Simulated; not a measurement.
# Ni3Sn2S2: further runs on the relaxed cell, part 3 of 3

Aim: for Ni3Sn2S2, relax it again with other functionals.

DFT PBE, scalar-relativistic, plane waves, PAW. Earlier steps stand in the parts before. Steps at another level of theory say so in their titles or inputs.

**4. Relaxing with LDA**

input.yaml

```yaml
crystal:
  lattice:
    - [2.7809469875, 1.6055804918, 4.4010200181]
    - [-2.7809469875, 1.6055804918, 4.4010200181]
    - [0.0, -3.2111609837, 4.4010200181]
  atoms:
    - { symbol: Ni, position: [0.0, 0.5, 0.5] }
    - { symbol: Ni, position: [0.5, 0.0, 0.5] }
    - { symbol: Ni, position: [0.5, 0.5, 0.0] }
    - { symbol: Sn, position: [0.5, 0.5, 0.5] }
    - { symbol: Sn, position: [0.0, 0.0, 0.0] }
    - { symbol: S, position: [0.2212989521, 0.2212989521, 0.2212989521] }
    - { symbol: S, position: [0.7787010479, 0.7787010479, 0.7787010479] }
basis:
  ecutwfc: 420
kpoints:
  mp_grid: { grid: [9, 9, 9] }
hamiltonian:
  xc: lda
scf:
  occupations: { method: gaussian, width: 0.1 }
output:
  forces: true
  stress: true
  eigenvalues: true
relax:
  adjacent_minimum: "off"
  f_tol: 0.005
  max_steps: 50
  cell: { stress_tol: 0.05 }
```

Launch:

```console
> dft run input.yaml --threads 2 --pin off --max-ram 5120MiB --backend cpu --events-out ev --progress --plain --runs-dir out
```

The program printed:

```text
Warning: RAYON_NUM_THREADS=2 ignored (pool sized by the plan → 2); use --threads N
[... 5 set-up lines as earlier in the session ...]
Functional definition: SPW92
  exchange = slater_x
  correlation = pw_c
Crystal: 7 atoms, lattice volume = 117.904 Å³
Basis set: ecut = 420 eV, 2295 PW (Γ)
Bands: 57, of which v1, the nominal top of the filled ones, is band 47 counted from 1 (46 counted from 0)
[... 2 set-up lines as earlier in the session ...]
k-points: 85 of 729
[... 12 set-up lines as earlier in the session ...]
Functional: x = slater, c = lda
SCF iter   1: F=—  HF=-30821.294576 eV  |F-HF|=—  |Δ(HF+E_count)|=         —  Δρ=1.32e-2  dr2=1.07e-1  ethr=1.77e-3  ⟨swp⟩=7.4  Hψ=19301  notcnv=0  defer=24
preconditioner: auto → Kerker (q_TF=auto, 2.627 Å⁻¹)  [metal: Δε(μ)=0.006 eV  Ē_g=12.513 eV  σ=0.100 eV  W_gap=0.03  n_scr=26 (ndim 8)  ℏωp=28.6 eV  f_vac=0.000  D(μ)=4.55/eV (n_scr^D=26)]
SCF iter   2: F=—  HF=-30821.273211 eV  |F-HF|=—  |Δ(HF+E_count)|=   2.14e-2  Δρ=4.68e-3  dr2=2.10e-2  ethr=1.13e-4  ⟨swp⟩=2.6  Hψ=8771  notcnv=0  defer=58
SCF iter   3: F=—  HF=-30821.268695 eV  |F-HF|=—  |Δ(HF+E_count)|=   4.52e-3  Δρ=1.43e-3  dr2=4.22e-3  ethr=2.23e-5  ⟨swp⟩=1.4  Hψ=6006  notcnv=0  defer=58
SCF iter   4: F=—  HF=-30821.267513 eV  |F-HF|=—  |Δ(HF+E_count)|=   1.18e-3  Δρ=3.72e-4  dr2=3.32e-4  ethr=4.49e-6  ⟨swp⟩=2.0  Hψ=6253  notcnv=0  defer=58
SCF iter   5: F=—  HF=-30821.267406 eV  |F-HF|=—  |Δ(HF+E_count)|=   1.07e-4  Δρ=1.08e-4  dr2=2.71e-5  ethr=3.53e-7  ⟨swp⟩=2.3  Hψ=6442  notcnv=0  defer=58
SCF iter   6: F=—  HF=-30821.267396 eV  |F-HF|=—  |Δ(HF+E_count)|=   1.04e-5  Δρ=4.42e-5  dr2=3.05e-6  ethr=2.88e-8  ⟨swp⟩=2.0  Hψ=7693  notcnv=0  defer=58
SCF iter   7: F=—  HF=-30821.267395 eV  |F-HF|=—  |Δ(HF+E_count)|=   5.96e-7  Δρ=1.29e-5  dr2=2.35e-7  ethr=3.24e-9  ⟨swp⟩=2.6  Hψ=8315  notcnv=0  defer=58
SCF iter   8: F=—  HF=-30821.267395 eV  |F-HF|=—  |Δ(HF+E_count)|=   1.70e-8  Δρ=9.43e-6  dr2=1.16e-7  ethr=1.06e-10  ⟨swp⟩=10.3  Hψ=22400  notcnv=0
SCF iter   9: F=-30821.267395 eV  HF=-30821.267395 eV  |F-HF|=6.09e-9  |Δ(HF+E_count)|=   9.39e-9  Δρ=1.89e-6  dr2=7.41e-9  ethr=1.06e-10  ⟨swp⟩=3.3  Hψ=13273  notcnv=0
SCF 1 converged in 9 iterations: F = -30821.267395 eV  dr2 = 7.41e-9
relax step   1: F+E_penalty+E_count = -30821.26739495 eV  Δ(F+E_penalty+E_count) = +0.000e0 eV  max|allowed force component| = 6.458e-1 eV/Å  Δτ_max = 0.0000 Å  P = -8.484 GPa  Ω = 117.904 Å³  (9 SCF iters, dr2 threshold 1.00e-7 eV, accepted)
Crystal: 7 atoms, lattice volume = 104.357 Å³
Basis set: ecut = 420 eV, 2049 PW (Γ)
[... 2 set-up lines as earlier in the session ...]
iter 1 solved again at ethr=5.73e-4 eV; its pass at ethr=3.10e-3 eV (dr2=5.39e-1 eV) is discarded
SCF iter   1: F=—  HF=-30821.576862 eV  |F-HF|=—  |Δ(HF+E_count)|=         —  Δρ=1.74e-2  dr2=5.31e-1  ethr=5.73e-4  ⟨swp⟩=1.8  Hψ=23127  notcnv=0
preconditioner: auto → Kerker (q_TF=auto, 2.681 Å⁻¹)  [metal: Δε(μ)=0.020 eV  Ē_g=13.132 eV  σ=0.100 eV  W_gap=0.11  n_scr=26 (ndim 8)  ℏωp=30.4 eV  f_vac=0.000  D(μ)=3.07/eV (n_scr^D=14)]
SCF iter   2: F=—  HF=-30821.523489 eV  |F-HF|=—  |Δ(HF+E_count)|=   5.34e-2  Δρ=8.13e-3  dr2=1.81e-1  ethr=5.65e-4  ⟨swp⟩=2.0  Hψ=5655  notcnv=0
SCF iter   3: F=—  HF=-30821.487336 eV  |F-HF|=—  |Δ(HF+E_count)|=   3.62e-2  Δρ=4.16e-3  dr2=2.83e-2  ethr=1.92e-4  ⟨swp⟩=2.3  Hψ=7285  notcnv=0
SCF iter   4: F=—  HF=-30821.482540 eV  |F-HF|=—  |Δ(HF+E_count)|=   4.80e-3  Δρ=1.38e-3  dr2=1.58e-3  ethr=3.01e-5  ⟨swp⟩=1.8  Hψ=5672  notcnv=0
SCF iter   5: F=—  HF=-30821.482206 eV  |F-HF|=—  |Δ(HF+E_count)|=   3.34e-4  Δρ=2.81e-4  dr2=9.79e-5  ethr=1.68e-6  ⟨swp⟩=2.3  Hψ=8656  notcnv=0  defer=1
SCF iter   6: F=—  HF=-30821.482189 eV  |F-HF|=—  |Δ(HF+E_count)|=   1.65e-5  Δρ=1.05e-4  dr2=1.59e-5  ethr=1.04e-7  ⟨swp⟩=2.1  Hψ=8218  notcnv=0  defer=1
SCF iter   7: F=—  HF=-30821.482185 eV  |F-HF|=—  |Δ(HF+E_count)|=   3.82e-6  Δρ=3.67e-5  dr2=2.05e-6  ethr=1.69e-8  ⟨swp⟩=2.1  Hψ=7185  notcnv=0  defer=1
SCF iter   8: F=-30821.482185 eV  HF=-30821.482185 eV  |F-HF|=1.66e-7  |Δ(HF+E_count)|=   1.69e-7  Δρ=1.28e-5  dr2=2.53e-7  ethr=7.45e-10  ⟨swp⟩=9.1  Hψ=22588  notcnv=0
SCF 2 converged in 8 iterations: F = -30821.482185 eV  dr2 = 2.53e-7
relax step   2: F+E_penalty+E_count = -30821.48218488 eV  Δ(F+E_penalty+E_count) = -2.148e-1 eV  max|allowed force component| = 6.235e-1 eV/Å  Δτ_max = 0.0920 Å  P = +2.317 GPa  Ω = 104.357 Å³  energy of the carried Pulay correction = +4.963e-3 eV  (8 SCF iters, dr2 threshold 7.00e-7 eV, accepted)
Crystal: 7 atoms, lattice volume = 108.188 Å³
Basis set: ecut = 420 eV, 2097 PW (Γ)
iter 1 solved again at ethr=7.73e-5 eV; its pass at ethr=3.10e-3 eV (dr2=7.26e-2 eV) is discarded
SCF iter   1: F=—  HF=-30821.558874 eV  |F-HF|=—  |Δ(HF+E_count)|=         —  Δρ=7.15e-3  dr2=7.21e-2  ethr=7.73e-5  ⟨swp⟩=2.1  Hψ=24686  notcnv=0
preconditioner: auto → Kerker (q_TF=auto, 2.665 Å⁻¹)  [metal: Δε(μ)=0.019 eV  Ē_g=12.951 eV  σ=0.100 eV  W_gap=0.11  n_scr=26 (ndim 8)  ℏωp=29.9 eV  f_vac=0.000  D(μ)=3.71/eV (n_scr^D=26)]
SCF iter   2: F=—  HF=-30821.552241 eV  |F-HF|=—  |Δ(HF+E_count)|=   6.63e-3  Δρ=3.30e-3  dr2=2.27e-2  ethr=7.68e-5  ⟨swp⟩=1.0  Hψ=4845  notcnv=0
SCF iter   3: F=—  HF=-30821.548166 eV  |F-HF|=—  |Δ(HF+E_count)|=   4.07e-3  Δρ=1.37e-3  dr2=3.41e-3  ethr=2.41e-5  ⟨swp⟩=1.2  Hψ=4865  notcnv=0
SCF iter   4: F=—  HF=-30821.547645 eV  |F-HF|=—  |Δ(HF+E_count)|=   5.21e-4  Δρ=4.72e-4  dr2=2.23e-4  ethr=3.63e-6  ⟨swp⟩=2.0  Hψ=5670  notcnv=0
SCF iter   5: F=—  HF=-30821.547595 eV  |F-HF|=—  |Δ(HF+E_count)|=   5.03e-5  Δρ=1.03e-4  dr2=1.35e-5  ethr=2.37e-7  ⟨swp⟩=2.0  Hψ=6691  notcnv=0
SCF iter   6: F=—  HF=-30821.547593 eV  |F-HF|=—  |Δ(HF+E_count)|=   2.06e-6  Δρ=3.44e-5  dr2=1.93e-6  ethr=1.43e-8  ⟨swp⟩=2.1  Hψ=7723  notcnv=0
SCF iter   7: F=-30821.547592 eV  HF=-30821.547592 eV  |F-HF|=9.82e-8  |Δ(HF+E_count)|=   7.53e-7  Δρ=1.24e-5  dr2=1.88e-7  ethr=7.45e-10  ⟨swp⟩=6.8  Hψ=21337  notcnv=0
SCF 3 converged in 7 iterations: F = -30821.547592 eV  dr2 = 1.88e-7
relax step   3: F+E_penalty+E_count = -30821.54759174 eV  Δ(F+E_penalty+E_count) = -6.541e-2 eV  max|allowed force component| = 2.998e-2 eV/Å  Δτ_max = 0.0599 Å  P = -0.832 GPa  Ω = 108.188 Å³  energy of the carried Pulay correction = +3.499e-3 eV  (7 SCF iters, dr2 threshold 7.00e-7 eV, accepted)
Crystal: 7 atoms, lattice volume = 107.411 Å³
iter 1 solved again at ethr=1.99e-6 eV; its pass at ethr=3.10e-3 eV (dr2=1.87e-3 eV) is discarded
SCF iter   1: F=—  HF=-30821.550322 eV  |F-HF|=—  |Δ(HF+E_count)|=         —  Δρ=1.03e-3  dr2=2.05e-3  ethr=1.99e-6  ⟨swp⟩=2.0  Hψ=21058  notcnv=0
preconditioner: auto → Kerker (q_TF=auto, 2.668 Å⁻¹)  [metal: Δε(μ)=0.033 eV  Ē_g=12.993 eV  σ=0.100 eV  W_gap=0.18  n_scr=26 (ndim 8)  ℏωp=30.0 eV  f_vac=0.000  D(μ)=3.48/eV (n_scr^D=26)]
SCF iter   2: F=—  HF=-30821.550121 eV  |F-HF|=—  |Δ(HF+E_count)|=   2.00e-4  Δρ=5.08e-4  dr2=7.50e-4  ethr=1.99e-6  ⟨swp⟩=1.0  Hψ=4845  notcnv=0
SCF iter   3: F=—  HF=-30821.549972 eV  |F-HF|=—  |Δ(HF+E_count)|=   1.49e-4  Δρ=2.34e-4  dr2=9.78e-5  ethr=7.98e-7  ⟨swp⟩=2.1  Hψ=5596  notcnv=0
SCF iter   4: F=—  HF=-30821.549958 eV  |F-HF|=—  |Δ(HF+E_count)|=   1.45e-5  Δρ=7.88e-5  dr2=5.33e-6  ethr=1.04e-7  ⟨swp⟩=2.0  Hψ=6011  notcnv=0
iter 5 did not close the SCF: its close was put off for the readings that it lacked (scf_convergence_deferred on its scf_iter line)
SCF iter   5: F=-30821.549957 eV  HF=-30821.549957 eV  |F-HF|=2.25e-7  |Δ(HF+E_count)|=   8.41e-7  Δρ=1.48e-5  dr2=3.66e-7  ethr=5.67e-9  ⟨swp⟩=2.5  Hψ=7199  notcnv=0
SCF iter   6: F=-30821.549957 eV  HF=-30821.549957 eV  |F-HF|=3.26e-8  |Δ(HF+E_count)|=   5.34e-8  Δρ=5.83e-6  dr2=5.81e-8  ethr=3.89e-10  ⟨swp⟩=3.2  Hψ=18426  notcnv=0
SCF 4 converged in 6 iterations: F = -30821.549957 eV  dr2 = 5.81e-8
relax step   4: F+E_penalty+E_count = -30821.54995689 eV  Δ(F+E_penalty+E_count) = -2.365e-3 eV  max|allowed force component| = 5.997e-3 eV/Å  Δτ_max = 0.0037 Å  P = -0.057 GPa  Ω = 107.411 Å³  energy of the carried Pulay correction = +3.791e-3 eV  (6 SCF iters, dr2 threshold 7.00e-7 eV, accepted)
Crystal: 7 atoms, lattice volume = 107.341 Å³
iter 1 solved again at ethr=2.24e-8 eV; its pass at ethr=3.10e-3 eV (dr2=2.11e-5 eV) is discarded
SCF iter   1: F=—  HF=-30821.550018 eV  |F-HF|=—  |Δ(HF+E_count)|=         —  Δρ=1.25e-4  dr2=2.27e-5  ethr=2.24e-8  ⟨swp⟩=2.0  Hψ=20389  notcnv=0
preconditioner: auto → Kerker (q_TF=auto, 2.669 Å⁻¹)  [metal: Δε(μ)=0.031 eV  Ē_g=12.996 eV  σ=0.100 eV  W_gap=0.17  n_scr=26 (ndim 8)  ℏωp=30.0 eV  f_vac=0.000  D(μ)=3.49/eV (n_scr^D=26)]
SCF iter   2: F=—  HF=-30821.550015 eV  |F-HF|=—  |Δ(HF+E_count)|=   2.19e-6  Δρ=5.89e-5  dr2=7.41e-6  ethr=2.24e-8  ⟨swp⟩=1.0  Hψ=4845  notcnv=0
SCF iter   3: F=—  HF=-30821.550014 eV  |F-HF|=—  |Δ(HF+E_count)|=   1.41e-6  Δρ=2.72e-5  dr2=1.21e-6  ethr=7.88e-9  ⟨swp⟩=1.7  Hψ=5431  notcnv=0
SCF iter   4: F=—  HF=-30821.550014 eV  |F-HF|=—  |Δ(HF+E_count)|=   1.98e-7  Δρ=9.74e-6  dr2=9.54e-8  ethr=1.29e-9  ⟨swp⟩=2.0  Hψ=5679  notcnv=0
iter 5 did not close the SCF: its close was put off for the readings that it lacked (scf_convergence_deferred on its scf_iter line)
SCF iter   5: F=-30821.550014 eV  HF=-30821.550014 eV  |F-HF|=3.86e-9  |Δ(HF+E_count)|=   2.45e-8  Δρ=2.35e-6  dr2=5.60e-9  ethr=1.02e-10  ⟨swp⟩=2.0  Hψ=6711  notcnv=0
SCF iter   6: F=-30821.550014 eV  HF=-30821.550014 eV  |F-HF|=4.66e-10  |Δ(HF+E_count)|=   1.16e-9  Δρ=7.76e-7  dr2=8.46e-10  ethr=5.96e-12  ⟨swp⟩=2.1  Hψ=16237  notcnv=0
SCF 5 converged in 6 iterations: F = -30821.550014 eV  dr2 = 8.46e-10
relax step   5: F+E_penalty+E_count = -30821.55001379 eV  Δ(F+E_penalty+E_count) = -5.691e-5 eV  max|allowed force component| = 1.265e-3 eV/Å  Δτ_max = 0.0010 Å  P = -0.001 GPa  Ω = 107.341 Å³  energy of the carried Pulay correction = +3.818e-3 eV  (6 SCF iters, dr2 threshold 3.66e-8 eV, accepted)
[... 1 set-up line as earlier in the session ...]
iter 1 solved again at ethr=6.70e-7 eV; its pass at ethr=3.10e-3 eV (dr2=6.30e-4 eV) is discarded
SCF iter   1: F=—  HF=-30821.546364 eV  |F-HF|=—  |Δ(HF+E_count)|=         —  Δρ=1.49e-4  dr2=4.30e-6  ethr=6.70e-7  ⟨swp⟩=3.0  Hψ=30305  notcnv=0
SCF iter   2: F=—  HF=-30821.546365 eV  |F-HF|=—  |Δ(HF+E_count)|=   8.26e-7  Δρ=7.29e-5  dr2=9.74e-7  ethr=4.58e-9  ⟨swp⟩=2.2  Hψ=8752  notcnv=0
SCF iter   3: F=—  HF=-30821.546365 eV  |F-HF|=—  |Δ(HF+E_count)|=   4.25e-7  Δρ=1.66e-5  dr2=1.61e-7  ethr=1.04e-9  ⟨swp⟩=1.0  Hψ=4845  notcnv=0
SCF iter   4: F=—  HF=-30821.546365 eV  |F-HF|=—  |Δ(HF+E_count)|=   2.33e-8  Δρ=2.35e-6  dr2=2.17e-9  ethr=1.71e-10  ⟨swp⟩=2.0  Hψ=5835  notcnv=0
SCF iter   5: F=—  HF=-30821.546365 eV  |F-HF|=—  |Δ(HF+E_count)|=   3.63e-9  Δρ=7.26e-7  dr2=6.54e-10  ethr=2.31e-12  ⟨swp⟩=2.4  Hψ=8668  notcnv=0
SCF iter   6: F=—  HF=-30821.546365 eV  |F-HF|=—  |Δ(HF+E_count)|=  1.56e-10  Δρ=3.93e-7  dr2=1.61e-10  ethr=1.00e-12  ⟨swp⟩=2.8  Hψ=7748  notcnv=0
SCF iter   7: F=-30821.546365 eV  HF=-30821.546365 eV  |F-HF|=7.28e-12  |Δ(HF+E_count)|=  4.37e-11  Δρ=7.31e-8  dr2=8.58e-12  ethr=1.00e-12  ⟨swp⟩=4.4  Hψ=17054  notcnv=0
SCF 6 converged in 7 iterations: F = -30821.546365 eV  dr2 = 8.58e-12
relax step   6: F+E_penalty+E_count = -30821.54636548 eV  Δ(F+E_penalty+E_count) = +3.648e-3 eV  max|allowed force component| = 9.067e-4 eV/Å  Δτ_max = 0.0000 Å  P = +0.000 GPa  Ω = 107.341 Å³  stress off target by 9.20e-3 GPa  SCF on the basis re-selected at this cell (its energy is not comparable with the rows above)  (7 SCF iters)
basis re-selected at this cell: Δ(F+E_penalty+E_count) = +3.648e-3 eV, ΔP = +0.001 GPa vs the last step (what re-selecting the basis moved, of the pressure what is left beyond the Pulay correction that the steps carried, after the strain that the cell walked since its last selection, with what the two solves' SCF thresholds leave and, on support functions, any second-order correction that the steps lacked; it is no measure of the basis error at this ecutwfc). The dense FFT grid was sized anew with the basis: this SCF ran on 36×36×36 points, the steps before it on 40×40×40, so part of this shift can come from that change (see relax.cell in the input reference). This SCF's stress stands 9.20e-3 GPa from its target on what of the cell is left free (relax.cell.stress_tol is 5.00e-2 GPa) and its largest allowed force component is 9.07e-4 eV/Å (relax.f_tol is 5.00e-3 eV/Å): within both
SCF converged after 7 iterations
Free energy (F): -30821.546365 eV
Harris-Foulkes:  -30821.546365 eV  (|F-HF|=7.28e-12)
Internal energy: -30821.528903 eV  (E = F + TS)
E sigma→0 (E₀):  -30821.537634 eV
Entropy (-TS):   -0.017463 eV (-2.495 meV/atom)
Fermi energy:    13.943227 eV
--- Per-component energies (eV) ---
  E_band       = -1092.765846
  E_kinetic    = 1457.764240
  E_local      = -15692.040946  (includes V_loc(G=0)·N_el)
  E_nonlocal   = 1931.083565
  E_hartree    = 7119.207346
  E_xc         = -1210.158061
  E_vxc        = -708.932233  (∫ρ·V_xc dr)
  E_paw        = -13828.521545  (= ΣΔE_a)
  E_vpaw       = -2319.056651  (= ΣTr[D̂ρ^β])
  E_aug_tail   = 0.001459  (compensation charges beyond the density's cutoff)
  E_ewald      = -10601.323515
  E_core_change = 2.458553  (= ΣΔE_core)
  E_smearing   = -0.017463  (= −TS)
  E_closure    = -0.000000  (closes the sum)
  Σ components = -30821.546365   (vs F -30821.546365, Δ=0.00e0)
--- Forces (eV/Å), atoms counted from 1 ---
  atom   1  Ni     0.00000000     0.00000000     0.00000000
  atom   2  Ni    -0.00000000     0.00000000    -0.00000000
  atom   3  Ni    -0.00000000    -0.00000000     0.00000000
  atom   4  Sn    -0.00000000     0.00000000     0.00000000
  atom   5  Sn     0.00000000     0.00000000    -0.00000000
  atom   6  S      0.00000000    -0.00000000     0.00090669
  atom   7  S      0.00000000     0.00000000    -0.00090669
  max |Σ_I F_I| component: 2.31e-18 eV/Å
--- Stress (GPa, compression-positive) ---
        0.004633       0.000000       0.000000
        0.000000       0.004633       0.000000
        0.000000       0.000000      -0.009198
  P = ⅓ Tr σ = 0.0000 GPa (0.000 kbar)
--- Band table (eV; the first three rows and the last of 85) ---
  k-point 0: bands = ["-88.6664", "-88.6599", "-88.6599", "-49.8065", "-49.7697", "-49.7697", "-49.4380", "-49.4062", "-49.4062", "-49.3548", "-49.3548", "-49.3336", "-7.6492", "-7.6492", "-7.6078", "-7.6078", "-7.5889", "-7.5477", "-7.4816", "-7.4816", "-7.4307", "-7.4307", "-1.2804", "0.6837", "5.3358", "7.0151", "7.7305", "7.7631", "7.7631", "9.0286", "9.9376", "9.9376", "10.9117", "10.9117", "10.9745", "11.0887", "11.0887", "11.4347", "11.6038", "11.6038", "11.9218", "11.9218", "12.3215", "12.3931", "12.3931", "13.1104", "13.4861", "13.5519", "13.5519", "14.1064", "17.2209", "17.2209", "17.2514", "17.2514", "18.2218", "22.3007", "24.0857"]
  k-point 1: bands = ["-88.6662", "-88.6600", "-88.6599", "-49.8055", "-49.7706", "-49.7697", "-49.4371", "-49.4069", "-49.4059", "-49.3552", "-49.3545", "-49.3343", "-7.6487", "-7.6486", "-7.6064", "-7.6059", "-7.5873", "-7.5484", "-7.4825", "-7.4824", "-7.4311", "-7.4305", "-1.2219", "0.6304", "5.3068", "6.8633", "7.6841", "7.7824", "7.7941", "9.0173", "9.7829", "10.0082", "10.7589", "10.8392", "10.9507", "11.0250", "11.1242", "11.5480", "11.6350", "11.6631", "11.9574", "12.0405", "12.3222", "12.4270", "12.4486", "13.1592", "13.5171", "13.6084", "13.8805", "14.2030", "16.9036", "16.9133", "17.4220", "17.7500", "18.2578", "22.0298", "23.4198"]
  k-point 2: bands = ["-88.6657", "-88.6605", "-88.6599", "-49.8025", "-49.7732", "-49.7696", "-49.4346", "-49.4088", "-49.4050", "-49.3562", "-49.3536", "-49.3362", "-7.6477", "-7.6471", "-7.6027", "-7.6012", "-7.5826", "-7.5507", "-7.4851", "-7.4845", "-7.4322", "-7.4297", "-1.0514", "0.4728", "5.2379", "6.4181", "7.6290", "7.8491", "8.0556", "8.9201", "9.4101", "10.0707", "10.5457", "10.7206", "10.8408", "10.9911", "11.1988", "11.5927", "11.7565", "11.8639", "12.0423", "12.2443", "12.3168", "12.4502", "12.5658", "13.3158", "13.4926", "13.8076", "14.3969", "14.8511", "16.3821", "16.6574", "17.5657", "18.4886", "18.6263", "21.4174", "22.4600"]
  k-point 84: bands = ["-88.6662", "-88.6600", "-88.6599", "-49.8055", "-49.7706", "-49.7697", "-49.4373", "-49.4069", "-49.4059", "-49.3552", "-49.3545", "-49.3343", "-7.6427", "-7.6420", "-7.5883", "-7.5874", "-7.5667", "-7.5639", "-7.4893", "-7.4888", "-7.4368", "-7.4363", "-0.3269", "-0.1305", "4.5722", "5.7603", "7.8313", "7.9808", "8.8317", "8.9733", "8.9924", "9.6181", "9.7212", "10.6755", "10.9193", "10.9491", "10.9533", "11.4534", "11.9443", "11.9509", "12.2739", "12.2840", "12.3272", "12.9567", "13.0626", "13.5299", "13.7709", "13.8647", "15.4127", "16.4215", "17.2325", "17.2815", "17.4369", "19.3013", "19.6181", "20.4650", "20.9248"]
--- Relaxed structure (5 steps of the walk, 5 accepted, 1 SCFs on fresh bases) ---
  F+E_penalty+E_count = -30821.54636548 eV   max|allowed force component| = 9.067e-4 eV/Å   (the final SCF, on the basis selected at the relaxed cell)
  cell:  # Å, volume = 107.3412 Å³
    - [2.684159019402896, 1.5496999323837364, 4.3008994367521955]
    - [-2.684159019402896, 1.5496999323837364, 4.3008994367521955]
    - [6.665548418791561e-33, -3.0993998648163354, 4.300899436734589]
  atoms:
    - { symbol: Ni, position: [-5.551115123125783e-17, 0.49999999999999994, 0.49999999999999994] }
    - { symbol: Ni, position: [0.49999999999999994, -5.551115123125783e-17, 0.49999999999999994] }
    - { symbol: Ni, position: [0.5, 0.5, 0.0] }
    - { symbol: Sn, position: [0.5, 0.5, 0.5] }
    - { symbol: Sn, position: [3.038347187484587e-19, 3.038347187484517e-19, 3.0383471874372433e-19] }
    - { symbol: S, position: [0.218512006978944, 0.218512006978944, 0.218512006978944] }
    - { symbol: S, position: [0.781487993021056, 0.781487993021056, 0.7814879930210559] }
```

It took 3.8 min on 2 threads of Intel Xeon at 2.50GHz (Skylake/Cascade Lake), shared host; peak memory 0.74 GiB.

Relaxation path:

| step | energy from step 1 (eV/cell) | largest force component (eV/Å) | pressure (GPa) | volume (Å³) |
| --- | --- | --- | --- | --- |
| 1 | 0.0000 | 0.6458 | -8.48 | 117.90 |
| 2 | -0.2148 | 0.6235 | 2.32 | 104.36 |
| 3 | -0.2802 | 0.0300 | -0.83 | 108.19 |
| 4 | -0.2826 | 0.0060 | -0.06 | 107.41 |
| 5 | -0.2826 | 0.0013 | 0.00 | 107.34 |
| 6 | -0.2790 | 0.0009 | 0.00 | 107.34 |

Step 1 is the start. Step 6 repeats the geometry before it on a plane-wave basis chosen anew for that cell, so its energy need not be comparable with the rows above.

Lengths and angles in the start's conventional setting:

|  | before | after | change |
| --- | --- | --- | --- |
| a (Å) | 5.562 | 5.368 | -3.5 % |
| b (Å) | 5.562 | 5.368 | -3.5 % |
| c (Å) | 13.203 | 12.903 | -2.3 % |
| volume (Å³/atom) | 16.84 | 15.33 | -9.0 % |
| shortest distance (Å) | 2.183 | 2.144 | -1.8 % |
| space group (0.01 Å) | R-3m | R-3m | same |

The run keeps the 12 symmetry operations of the start, so it could not have lowered the symmetry.

**5. Relaxed cells side by side**

Lengths are those of the vectors of the cell that was run.

| functional | a (Å) | b (Å) | c (Å) | volume (Å³/atom) | against the listed cell | gap on the mesh (eV) |
| --- | --- | --- | --- | --- | --- | --- |
| PBE | 5.448 | 5.448 | 5.448 | 16.84 | +4.1 % | 0.00 |
| PBEsol | 5.354 | 5.354 | 5.354 | 15.80 | -2.4 % | 0.00 |
| PBE+D3(BJ) | 5.370 | 5.370 | 5.370 | 16.03 | -0.9 % | 0.00 |
| LDA | 5.301 | 5.301 | 5.301 | 15.33 | -5.3 % | 0.00 |

**6. What this shows**

What follows sums up all 3 parts.

The volumes rise in the order LDA, PBEsol, PBE+D3(BJ), PBE, over 9.8 %. PBE+D3(BJ) comes nearest to the reported cell (-0.9 %), which holds thermal expansion that these runs lack. The final runs have no spin polarisation, so no magnetic state was tried and one may lie lower.
